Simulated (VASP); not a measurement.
The system is YSb.

```
Y Sb
1.0
     0.00000    3.09500    3.09500
     3.09500    0.00000    3.09500
     3.09500    3.09500    0.00000
Y Sb
1 1
Direct
  0.50000 0.50000 0.50000
  0.00000 0.00000 0.00000
```

| Property | Result |
| --- | --- |
| Program | VASP 6.6.1 |
| Task | relaxation of cell and atoms |
| Functional | PBE |
| Dispersion | D3(BJ) |
| Potentials or basis | VASP PAW PBE potentials, release 64 (Y_sv, Sb) |
| Cutoff | 600 eV |
| k mesh | 10 × 10 × 10 |
| Occupations | methfessel-paxton, width 0.1 eV |
| Spin | no spin polarisation |

At the start: pressure -1.9 GPa; volume 29.65 Å³/atom.

Q: How do energy, volume and symmetry change on relaxing?

A: Over 3 steps the energy falls by 5.8 meV/atom and the volume is 28.71 Å³/atom (-3.2 %); space group Fm-3m (No. 225, to 0.05 Å).

The path:
```tsv
step	energy change (eV)	largest force (eV/Å)	pressure (GPa)	volume (Å³)
1	0.0000	0.0000	-1.93	59.29
2	-0.0069	0.0000	1.35	56.28
3	-0.0116	0.0000	0.01	57.43
```

Final structure:
```cif
data_structure
_symmetry_space_group_name_H-M 'P 1'
_symmetry_Int_Tables_number 1
_cell_length_a 4.3305
_cell_length_b 4.3305
_cell_length_c 4.3305
_cell_angle_alpha 60.000
_cell_angle_beta 60.000
_cell_angle_gamma 60.000
_cell_volume 57.43
loop_
_atom_site_label
_atom_site_type_symbol
_atom_site_fract_x
_atom_site_fract_y
_atom_site_fract_z
_atom_site_occupancy
Y1 Y 0.50000 0.50000 0.50000 1
Sb1 Sb 0.00000 0.00000 0.00000 1
```

Caveat: pairwise dispersion overbinds metals, which lowers pressure and volume.

Run time: the PBE+D3(BJ) cell relaxation behind this (2 atoms in its input) needed 98 s of wall time on one MPI rank of Intel Xeon Platinum 8259CL (Skylake/Cascade Lake). Launch command: `mpirun -np 1 vasp_std > vasp.out`. The host was shared with other jobs.
